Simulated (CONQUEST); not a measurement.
## LaBiSe2O under changes of volume

One of the cells (25.614 Å³/atom); the others are scaled copies at fixed shape and fractional positions:

```
Bi La Se O
1.0
     4.15404    0.00000    0.00000
     0.00000    4.15404    0.00000
     0.00000    0.00000   14.84367
Bi La Se O
2 2 4 2
Direct
  0.00000 0.50000 0.36734
  0.50000 0.00000 0.63266
  0.00000 0.50000 0.91834
  0.50000 0.00000 0.08167
  0.00000 0.50000 0.60668
  0.50000 0.00000 0.39332
  0.00000 0.50000 0.18844
  0.50000 0.00000 0.81156
  0.50000 0.50000 0.00000
  0.00000 0.00000 0.00000
```

The cell comes from a database or a generator and needn't be the stable form of this composition.

```yaml
Program: CONQUEST 1.3
Functional: PBE
Potentials_or_basis: PseudoDojo NC PBE, DZP, grid of 48 × 48 × 160 points
k_mesh: 7 × 7 × 2
Occupations: fermi-dirac, width 0.05 eV
Spin: no spin polarisation
```

```tsv
volume (Å³/atom)	energy over the lowest point (meV/atom)	pressure (GPa)	gap on the mesh (eV)	largest force (eV/Å)
24.077	63.73	8.8	0.82	1.816
24.590	39.17	6.6	0.78	1.471
25.102	21.14	4.7	0.74	1.165
25.614	?	?	?	?
26.127	2.06	1.4	0.68	0.616
26.639	0.00	-0.1	0.65	0.374
27.151	2.19	-1.3	0.62	0.271
```

Q: What does the run at 25.614 Å³/atom give?

A: Energy over the lowest point 8.90 meV/atom; pressure 3.0 GPa; gap on the mesh 0.71 eV; largest force 0.890 eV/Å.

Worked out: A Birch-Murnaghan fit of order 3 (a polynomial in V^(-2/3)) to the other rows has its minimum at 26.62 Å³/atom with B0 = V·E''(V) = 70 GPa and B' = 4.2 at fixed shape and positions, which overstates the stiffness. It gives 8.97 meV/atom at 25.614 Å³/atom, against the run's 8.90, and -dE/dV = 3.0 GPa, against 3.0. A straight line through the other rows of the gap, of slope -1.64 eV per unit of ln V, gives 0.71 eV, against the run's 0.71.

Energies are extrapolated to zero smearing.

Caveats: spin-orbit coupling is left out, which as a rule narrows the gap of such compounds by several tenths of an eV; an odd mesh through Γ misses points on the zone boundary, where band edges often lie; the basis of atomic orbitals isn't converged, which shifts pressures, moduli and gaps; forces of over 1 eV/Å show positions far from the minimum, so gaps and moduli don't describe the material at rest (some runs).

Timing: 7 timed runs behind this (PBE equation of state) took 4.1 to 5 min of wall time each (median 4.4 min), on one thread of AMD EPYC 9R45 (Zen 5). Launch command: `OMP_NUM_THREADS=1 Conquest`. The hosts were shared, so the times are rough.
